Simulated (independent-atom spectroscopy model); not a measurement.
# Electron backscattering and penetration of BaZrB₂O₆

Material: BaZrB₂O₆, density 4.208 g/cm³ (from a DFT-relaxed cell). Simulated by single-scattering Monte Carlo in a thick homogeneous target (6000 tracks per energy, so values carry statistical noise): Dirac partial-wave elastic cross sections of free atoms and continuous slowing down by the Joy-Luo formula, without straggling or secondary electrons. Tracks are followed down to 3 % of the beam energy or 100 eV, whichever is larger.

Beam tilt 45° from the normal.

```csv
beam (keV),backscatter coefficient,mean exit energy / beam energy,depth holding 99 % of tracks (nm),median deposition depth (nm),radius holding 90 % of exits (nm)
2,0.34,0.69,54,15,32
3,0.36,0.70,99,27,58
25,0.41,0.74,3000,840,1800
```

Run: 0.92 s of CPU time on 1 thread of Intel(R) Xeon(R) Processor @ 2.60GHz (shared host), peak memory 0.87 GiB.
